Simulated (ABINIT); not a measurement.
# ScS (Fm-3m) in ABINIT: notebook

The runs below take ScS through band structure, equation of state, with r2SCAN, WC.

Program: ABINIT 10.8.3 (patched build). These are calculated values, not measurements. Logs are shortened: lines on timing, memory, paths and dates and some standing lists are left out, and cuts for length are marked. The log counts tension as positive stress, the text compression.

## Step 1: The crystal as given

Symmetry: Fm-3m, No. 225, cubic system. The conventional cell has a = 5.166 Å, b = 5.166 Å, c = 5.166 Å, α = 90.00°, β = 90.00°, γ = 90.00°. Sc (site symmetry m-3m) is surrounded by 6 S at 2.58 Å. Around S (site symmetry m-3m) lie 6 Sc at 2.58 Å.

## Step 2: Band structure, r2SCAN

Contents of run.abi:

```
ndtset 2

pp_dirpath "./"
pseudos "Sc.GGA_PBE-JTH.xml, S.GGA_PBE-JTH.xml"

acell 6.9030063207 6.9030063207 6.9030063207
rprim
     0.0000000000     0.7071067812     0.7071067812
     0.7071067812     0.0000000000     0.7071067812
     0.7071067812     0.7071067812     0.0000000000
ntypat 2
znucl 21 16
natom 2
typat 1 2
xred
     0.5000000000     0.5000000000     0.5000000000
     0.0000000000     0.0000000000     0.0000000000

ecut 24.0
pawecutdg 46.0

ixc -497498
usekden 1
pawxcdev 0

occopt 3
tsmear 0.00183747

nstep 100

iomode 3
prtwf 0
prteig 0
prtebands 0
enunit 1
prtden1 1
prtkden1 1

kptopt1 1
ngkpt1 9 9 9
nshiftk1 1
shiftk1 0.0 0.0 0.0
nband1 13
tolvrs1 1.0e-7

iscf2 -2
getden2 1
getkden2 1
nband2 19
nbdbuf2 4
tolwfr2 1.0e-11
kptopt2 -9
ndivsm2 8
prteig2 1
kptbounds2
     0.0000000000     0.0000000000     0.0000000000
     0.5000000000     0.0000000000     0.5000000000
     0.5000000000     0.2500000000     0.7500000000
     0.3750000000     0.3750000000     0.7500000000
     0.0000000000     0.0000000000     0.0000000000
     0.5000000000     0.5000000000     0.5000000000
     0.6250000000     0.2500000000     0.6250000000
     0.5000000000     0.2500000000     0.7500000000
     0.5000000000     0.5000000000     0.5000000000
     0.3750000000     0.3750000000     0.7500000000
```

Potentials or basis: JTH PAW PBE v2.0.

The run is started by

```bash
$ abinit run.abi > log 2>&1
```

run.abo:

```text
.Version 10.8.3 of ABINIT
 DATASET    1 : space group Fm -3 m (#225); Bravais cF (face-center cubic)
================================================================================
 Values of the parameters that define the memory need for DATASET  1.
     intxc =       0    ionmov =       0      iscf =      17    lmnmax =      18
     lnmax =       6     mgfft =      32  mpssoang =       3    mqgrid =    3001
     natom =       2  nloc_mem =       2    nspden =       1   nspinor =       1
    nsppol =       1      nsym =      48    n1xccc =       1    ntypat =       2
    occopt =       3   xclevel =       2
       mpw =        1324          nfft =       32768          nkpt =          35
 PAW method is used; the additional fine FFT grid is defined by:
   mgfftf=        45    nfftf =     91125
================================================================================
================================================================================

 DATASET    2 : space group Fm -3 m (#225); Bravais cF (face-center cubic)
================================================================================
 Values of the parameters that define the memory need for DATASET  2.
     intxc =       0    ionmov =       0      iscf =      -2    lmnmax =      18
     lnmax =       6     mgfft =      32  mpssoang =       3    mqgrid =    3001
     natom =       2  nloc_mem =       2    nspden =       1   nspinor =       1
    nsppol =       1      nsym =      48    n1xccc =       1    ntypat =       2
    occopt =       3   xclevel =       2
       mpw =        1326          nfft =       32768          nkpt =         139
 PAW method is used; the additional fine FFT grid is defined by:
   mgfftf=        45    nfftf =     91125
================================================================================
================================================================================

--------------------------------------------------------------------------------
------------- Echo of variables that govern the present computation ------------
--------------------------------------------------------------------------------
 -outvars: echo values of preprocessed input variables --------
            acell      6.9030063207E+00  6.9030063207E+00  6.9030063207E+00 Bohr
              amu      4.49559100E+01  3.20660000E+01
             ecut      2.40000000E+01 Hartree
           enunit           1
           getden1          0
           getden2          1
          getkden1          0
          getkden2          1
             iscf1         17
             iscf2         -2
                       outvar_i_n : Printing only first  50 k-points.
              ixc     -497498
           jdtset        1    2
                       outvar_i_n : Printing only first  50 k-points.
           kptopt1          1
           kptopt2         -9
         kptrlatt        9    0    0      0    9    0      0    0    9
[... 1437 lines left out ...]
 ------------------------------------------------
 Atom  Sphere_radius  Integrated_density
    1        2.41051          9.23103347
    2        1.90380          3.69580646

================================================================================

 ----iterations are completed or convergence reached----

 Mean square residual over all n,k,spin=   54.237E-13; max=  99.946E-13
 reduced coordinates (array xred) for    2 atoms
       0.500000000000      0.500000000000      0.500000000000
       0.000000000000      0.000000000000      0.000000000000

 cartesian coordinates (angstrom) at end:
    1      2.58299999831385     2.58299999831385     2.58299999831385
    2      0.00000000000000     0.00000000000000     0.00000000000000
 length scales=  6.903006320700  6.903006320700  6.903006320700 bohr
              =  3.652913629156  3.652913629156  3.652913629156 angstroms
 Eigenvalues (   eV  ) for nkpt= 139  k points:
 kpt#   1, nband= 19, wtk=  1.00000, kpt=  0.0000  0.0000  0.0000 (reduced coord)
 -42.12636  -19.76488  -19.76488  -19.76488   -6.10231    7.03140    7.03140    7.03140
  10.12866   10.12866   10.12866   10.66832   10.66832   13.61364   19.61433   20.96102
  20.96102   20.96102   24.66236
 kpt#   2, nband= 19, wtk=  1.00000, kpt=  0.0217  0.0000  0.0217 (reduced coord)
 -42.12625  -19.76586  -19.76521  -19.76521   -6.09486    6.96719    7.01548    7.01548
  10.11628   10.15675   10.15675   10.67212   10.72411   13.64980   19.59664   20.93569
  20.93569   21.01250   24.51262
 kpt#   3, nband= 19, wtk=  1.00000, kpt=  0.0435  0.0000  0.0435 (reduced coord)
 -42.12593  -19.76859  -19.76606  -19.76606   -6.07264    6.78906    6.96975    6.96975
  10.08037   10.23955   10.23955   10.68358   10.87556   13.75970   19.55100   20.86326
  20.86326   21.15957   24.08148
 kpt#   4, nband= 19, wtk=  1.00000, kpt=  0.0652  0.0000  0.0652 (reduced coord)
 -42.12540  -19.77310  -19.76749  -19.76749   -6.03627    6.52968    6.89954    6.89954
  10.02216   10.37050   10.37050   10.70232   11.08603   13.94637   19.49195   20.74997
  20.74997   21.38556   23.51863
 kpt#   5, nband= 19, wtk=  1.00000, kpt=  0.0870  0.0000  0.0870 (reduced coord)
[... 525 lines left out ...]
  10.55804   12.37877   12.51354   13.16701   13.52082   15.95891   17.80506   18.75645
  20.22819   22.06372   24.10835
 kpt# 137, nband= 19, wtk=  1.00000, kpt=  0.3929  0.3929  0.7143 (reduced coord)
 -42.10432  -19.89998  -19.86930  -19.80663   -4.71173    3.66804    4.10850    5.22427
  10.35459   12.41742   12.58488   13.07634   13.34063   15.98728   18.01808   18.64279
  20.71678   21.98219   24.04682
 kpt# 138, nband= 19, wtk=  1.00000, kpt=  0.3839  0.3839  0.7321 (reduced coord)
 -42.10403  -19.89427  -19.87498  -19.80912   -4.72482    3.81563    4.03802    5.26171
  10.15777   12.46208   12.65120   13.02821   13.16157   15.93508   18.25761   18.56180
  21.22172   21.88069   24.02289
 kpt# 139, nband= 19, wtk=  1.00000, kpt=  0.3750  0.3750  0.7500 (reduced coord)
 -42.10385  -19.89477  -19.87356  -19.81131   -4.73963    3.84607    4.09155    5.30158
   9.96981   12.51065   12.69473   12.98464   13.04028   15.82437   18.42954   18.57690
  21.71835   21.78157   24.04140

== END DATASET(S) ==============================================================
================================================================================

 -outvars: echo values of variables after computation  --------
            acell      6.9030063207E+00  6.9030063207E+00  6.9030063207E+00 Bohr
           etotal1    -5.1961212761E+01
            fcart1    -0.0000000000E+00 -0.0000000000E+00 -0.0000000000E+00
                      -0.0000000000E+00 -0.0000000000E+00 -0.0000000000E+00
            rprim      0.0000000000E+00  7.0710678120E-01  7.0710678120E-01
                       7.0710678120E-01  0.0000000000E+00  7.0710678120E-01
                       7.0710678120E-01  7.0710678120E-01  0.0000000000E+00
           strten1    -1.0000122874E-04 -1.0000122874E-04 -1.0000122874E-04
                       0.0000000000E+00  0.0000000000E+00  0.0000000000E+00
           xangst      2.5829999983E+00  2.5829999983E+00  2.5829999983E+00
                       0.0000000000E+00  0.0000000000E+00  0.0000000000E+00
             xred      5.0000000000E-01  5.0000000000E-01  5.0000000000E-01
                       0.0000000000E+00  0.0000000000E+00  0.0000000000E+00
 Calculation completed.
```

Run time: 6.2 min. Hardware: 1 thread of Arm Neoverse V1, shared host; peak memory 0.17 GiB.

What came out:

| Property | Result |
| --- | --- |
| Free energy | -1413.9366 eV |
| Pressure | 2.9 GPa |
| Band gap on the k mesh | none (metal or under the smearing width) |
| Valence electrons inside the program's atomic spheres | Sc 9.23; S 3.70 |

Levels at the corners of the path, in eV from the Fermi level:
```
point  band 5  band 6  band 7  band 8  band 9  band 10  band 11  band 12
    Γ  -16.56   -3.43   -3.43   -3.43   -0.33    -0.33    -0.33     0.21
    X  -15.38   -6.93   -4.72   -4.72   -2.27     1.11     2.39     2.39
    W  -15.17   -6.27   -6.27   -5.90    0.82     0.82     2.08     2.40
    K  -15.20   -6.61   -6.37   -5.16   -0.49     2.05     2.23     2.52
    Γ  -16.56   -3.43   -3.43   -3.43   -0.33    -0.33    -0.33     0.21
    L  -15.09   -8.04   -5.48   -5.48    1.85     1.85     2.14     2.53
    U  -15.20   -6.61   -6.37   -5.16   -0.49     2.05     2.23     2.52
    W  -15.17   -6.27   -6.27   -5.90    0.82     0.82     2.08     2.40
    L  -15.09   -8.04   -5.48   -5.48    1.85     1.85     2.14     2.53
    K  -15.20   -6.61   -6.37   -5.16   -0.49     2.05     2.23     2.52
```

Caveat: totals of a meta-GGA on PAW files have another zero than those of a GGA; the PAW data sets were made with another functional, which shifts forces and pressure a little.

## Step 3: Equation of state, WC

Contents of run.abi:

```
# Datasets: one volume each
ndtset 7
getwfk -1
scalecart1 3*0.9795861087
scalecart2 3*0.9864848297
scalecart3 3*0.9932883884
scalecart4 3*1.0000000000
scalecart5 3*1.0066227096
scalecart6 3*1.0131594038
scalecart7 3*1.0196128224

# Pseudopotentials
pp_dirpath "./"
pseudos "Sc.GGA_PBE-JTH.xml, S.GGA_PBE-JTH.xml"

# Structure
acell 6.9030063207 6.9030063207 6.9030063207
rprim
     0.0000000000     0.7071067812     0.7071067812
     0.7071067812     0.0000000000     0.7071067812
     0.7071067812     0.7071067812     0.0000000000
ntypat 2
znucl 21 16
natom 2
typat 1 2
xred
     0.5000000000     0.5000000000     0.5000000000
     0.0000000000     0.0000000000     0.0000000000

# Plane-wave basis
ecut 544.227725 eV
pawecutdg 40.0

# k points
kptopt 1
ngkpt 9 9 9
nshiftk 1
shiftk 0.0 0.0 0.0

# Exchange and correlation
ixc 23

# Bands and occupations
nband 13
occopt 3
tsmear 0.05 eV

# SCF cycle
nstep 100
tolvrs 1.0e-9

# Output
iomode 3
prtwf 1
prtden 0
prteig 0
prtebands 0
enunit 2
```

Potentials or basis: JTH PAW PBE v2.0.

The run is started by

```bash
$ abinit run.abi > log 2>&1
```

run.abo:

```text
.Version 10.8.3 of ABINIT
 DATASET    1 : space group Fm -3 m (#225); Bravais cF (face-center cubic)
================================================================================
 Values of the parameters that define the memory need for DATASET  1.
     intxc =       0    ionmov =       0      iscf =      17    lmnmax =      18
     lnmax =       6     mgfft =      30  mpssoang =       3    mqgrid =    3001
     natom =       2  nloc_mem =       2    nspden =       1   nspinor =       1
    nsppol =       1      nsym =      48    n1xccc =       1    ntypat =       2
    occopt =       3   xclevel =       2
       mpw =         944          nfft =       27000          nkpt =          35
 PAW method is used; the additional fine FFT grid is defined by:
   mgfftf=        40    nfftf =     64000
================================================================================
================================================================================
[... 71 lines left out ...]
 DATASET    7 : space group Fm -3 m (#225); Bravais cF (face-center cubic)
================================================================================
 Values of the parameters that define the memory need for DATASET  7.
     intxc =       0    ionmov =       0      iscf =      17    lmnmax =      18
     lnmax =       6     mgfft =      30  mpssoang =       3    mqgrid =    3001
     natom =       2  nloc_mem =       2    nspden =       1   nspinor =       1
    nsppol =       1      nsym =      48    n1xccc =       1    ntypat =       2
    occopt =       3   xclevel =       2
       mpw =        1065          nfft =       27000          nkpt =          35
 PAW method is used; the additional fine FFT grid is defined by:
[... 1478 lines left out ...]
            acell      6.9030063207E+00  6.9030063207E+00  6.9030063207E+00 Bohr
           etotal1    -5.7476122522E+01
           etotal2    -5.7476980627E+01
           etotal3    -5.7477419732E+01
           etotal4    -5.7477481604E+01
           etotal5    -5.7477205941E+01
           etotal6    -5.7476630740E+01
           etotal7    -5.7475769762E+01
            fcart1    -0.0000000000E+00 -0.0000000000E+00 -0.0000000000E+00
                      -0.0000000000E+00 -0.0000000000E+00 -0.0000000000E+00
            fcart2    -0.0000000000E+00 -0.0000000000E+00 -0.0000000000E+00
                      -0.0000000000E+00 -0.0000000000E+00 -0.0000000000E+00
            fcart3    -0.0000000000E+00 -0.0000000000E+00 -0.0000000000E+00
                      -0.0000000000E+00 -0.0000000000E+00 -0.0000000000E+00
            fcart4    -0.0000000000E+00 -0.0000000000E+00 -0.0000000000E+00
                      -0.0000000000E+00 -0.0000000000E+00 -0.0000000000E+00
            fcart5    -0.0000000000E+00 -0.0000000000E+00 -0.0000000000E+00
                      -0.0000000000E+00 -0.0000000000E+00 -0.0000000000E+00
[... 38 lines left out ...]
                       0.0000000000E+00  0.0000000000E+00  0.0000000000E+00
           xangst1     2.5302709171E+00  2.5302709171E+00  2.5302709171E+00
                       0.0000000000E+00  0.0000000000E+00  0.0000000000E+00
           xangst2     2.5480903135E+00  2.5480903135E+00  2.5480903135E+00
                       0.0000000000E+00  0.0000000000E+00  0.0000000000E+00
           xangst3     2.5656639056E+00  2.5656639056E+00  2.5656639056E+00
                       0.0000000000E+00  0.0000000000E+00  0.0000000000E+00
           xangst4     2.5829999983E+00  2.5829999983E+00  2.5829999983E+00
                       0.0000000000E+00  0.0000000000E+00  0.0000000000E+00
           xangst5     2.6001064572E+00  2.6001064572E+00  2.6001064572E+00
                       0.0000000000E+00  0.0000000000E+00  0.0000000000E+00
           xangst6     2.6169907383E+00  2.6169907383E+00  2.6169907383E+00
                       0.0000000000E+00  0.0000000000E+00  0.0000000000E+00
           xangst7     2.6336599185E+00  2.6336599185E+00  2.6336599185E+00
                       0.0000000000E+00  0.0000000000E+00  0.0000000000E+00
             xred      5.0000000000E-01  5.0000000000E-01  5.0000000000E-01
                       0.0000000000E+00  0.0000000000E+00  0.0000000000E+00
 Calculation completed.
```

It took 1.9 min on 1 thread of Arm Neoverse V1, shared host; peak memory 0.15 GiB.

What came out:

```yaml
Equilibrium_volume: 17.12 Å³/atom
Bulk_modulus: 110 GPa
Pressure_derivative_of_the_bulk_modulus: "4.1 (rough: it moves with the points fitted)"
```

Energy against volume, from the lowest point:
```
volume (Å³/atom)  energy (meV/atom)
          16.199              18.49
          16.544               6.82
          16.889               0.84
          17.233               0.00
          17.578               3.75
          17.923              11.58
          18.267              23.29
```

Caveat: pressures at fixed basis lie under the slope of the energies; the PAW data sets were made with another functional, which shifts forces and pressure a little.

## Step 4: For comparison

An earlier run on the cell as given: functional PBE; potentials or basis JTH PAW PBE v2.0; cutoff 544 eV; k mesh 9 × 9 × 9; occupations fermi-dirac, width 0.05 eV; no spin polarisation.

* Pressure: 3.0 GPa
* Band gap on the k mesh: none (metal or under the smearing width)
* Valence electrons inside the program's atomic spheres: Sc 9.26; S 3.66

## Step 5: Summary

```tsv
task	level	cutoff (eV)	fine-grid cutoff	gap on the mesh (eV)	pressure (GPa)
band structure	r2SCAN	653	1251.72 eV	none	2.9
equation of state	WC	544	1088.46 eV	-	-
single point	PBE	544	1088.46 eV	none	3.0
```

Alike in all rows: potentials or basis JTH PAW PBE v2.0; no spin polarisation; cell as given; k mesh 9 × 9 × 9; smearing fermi-dirac 0.05 eV.

Caveats: the PAW data sets were made with another functional, which shifts forces and pressure a little (some runs); totals of a meta-GGA on PAW files have another zero than those of a GGA (some runs); pressures at fixed basis lie under the slope of the energies (some runs).

Total energies depend on the potentials used, so only differences within one code and one set of settings carry meaning.
